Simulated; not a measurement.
Molecular dynamics on a 1×1×1 supercell (8 atoms) of MgGeP2 (I-42d), relaxed with r2SCAN. Forces come from r2SCAN in a plane-wave code: Langevin thermostat and barostat (NPT), 600 K, steps of 1 fs. Computed, non-magnetic; the trajectory is short and the cell small, so nothing here is a converged average.

```yaml
crystal:
  lattice:
    - [-2.8806350704, 2.8806350704, 5.3148108]
    - [2.8806350704, -2.8806350704, 5.3148108]
    - [2.8806350704, 2.8806350704, -5.3148108]
  atoms:
    - { symbol: Mg, position: [0.5, 0.5, 0.0] }
    - { symbol: Mg, position: [0.25, 0.75, 0.5] }
    - { symbol: Ge, position: [0.0, 0.0, 0.0] }
    - { symbol: Ge, position: [0.75, 0.25, 0.5] }
    - { symbol: P, position: [0.875, 0.9053542158, 0.5303542158] }
    - { symbol: P, position: [0.375, 0.3446457842, 0.4696457842] }
    - { symbol: P, position: [0.0946457842, 0.625, 0.9696457842] }
    - { symbol: P, position: [0.6553542158, 0.125, 0.0303542158] }
kpoints:
  mp_grid: { grid: [4, 4, 4] }
hamiltonian:
  xc: r2scan
scf:
  occupations: { method: fermi_dirac, width: 0.052 }
md:
  ensemble: npt_langevin
  temperature: 600
  timestep: 1.0
  n_steps: 20
  initial_velocities: maxwell_boltzmann
  seed: 3634
```

Run as `dft run input.yaml --threads 4 --pin off --max-ram 4608MiB --backend cpu --events-out ev --progress --plain --runs-dir out`. It took 7.2 min on 4 threads of Arm Neoverse N1, on a shared host; peak host memory 1.4 GiB.

```
step  t (fs)  T (K)  free energy F from step 0 (meV/atom)  kinetic energy (meV/atom)  pressure (GPa)  volume (Å³/atom)  largest force (eV/Å)
   0       0    525                                   0.0                       67.9            0.34             22.05                  0.00
   1       1    530                                   0.2                       68.5            0.34             22.05                  0.13
   2       2    520                                   0.9                       67.2            0.34             22.05                  0.27
   3       3    547                                   2.0                       70.6            0.38             22.05                  0.41
   4       4    577                                   3.5                       74.5            0.37             22.07                  0.54
   5       5    533                                   5.5                       69.0            0.30             22.09                  0.68
   6       6    530                                   7.8                       68.5            0.26             22.11                  0.81
   7       7    483                                  10.5                       62.4            0.21             22.13                  0.94
   8       8    462                                  13.4                       59.7            0.15             22.16                  1.06
   9       9    418                                  16.5                       54.0            0.05             22.19                  1.17
  10      10    366                                  19.6                       47.4           -0.06             22.23                  1.27
  11      11    363                                  22.8                       47.0           -0.13             22.26                  1.37
  12      12    316                                  26.1                       40.9           -0.23             22.29                  1.45
  13      13    307                                  29.3                       39.7           -0.30             22.33                  1.53
  14      14    312                                  32.5                       40.3           -0.35             22.36                  1.60
  15      15    279                                  35.6                       36.0           -0.43             22.39                  1.66
  16      16    282                                  38.6                       36.5           -0.52             22.43                  1.70
  17      17    280                                  41.4                       36.2           -0.62             22.47                  1.71
  18      18    244                                  44.0                       31.6           -0.76             22.51                  1.70
  19      19    236                                  46.3                       30.5           -0.90             22.56                  1.68
  20      20    256                                  48.5                       33.0           -1.03             22.61                  1.63
```

The temperature starts at 525 K, is lowest at step 19 (236 K, 19 fs) and ends at 256 K. The thermostat hasn't had time to restore it. The atoms start on their lattice sites with kinetic energy alone, so much of it first passes into potential energy. The first value is 7/8 of the setting, since velocities are drawn without the motion of the centre of mass and T is counted over all atoms.

Positions (Å) and forces (eV/Å) at step 20:
```
cell (Å): -2.905 2.905 5.359; 2.905 -2.905 5.359; 2.905 2.905 -5.359
Mg  -0.020   0.074   5.478     0.048  -0.438  -0.702
Mg   2.919   0.042   2.817    -0.488  -0.897  -0.663
Ge   0.058   0.062  -0.044     0.115  -1.073   0.717
Ge  -0.028   2.905   2.696     0.157  -0.478  -0.561
P    1.627   1.437   6.636     0.721   0.723   0.826
P    1.348   1.445   1.322    -0.643   0.064   0.573
P    4.336   1.159  -1.259    -0.510   1.458  -0.535
P   -1.476   1.586   4.009     0.601   0.641   0.345
```
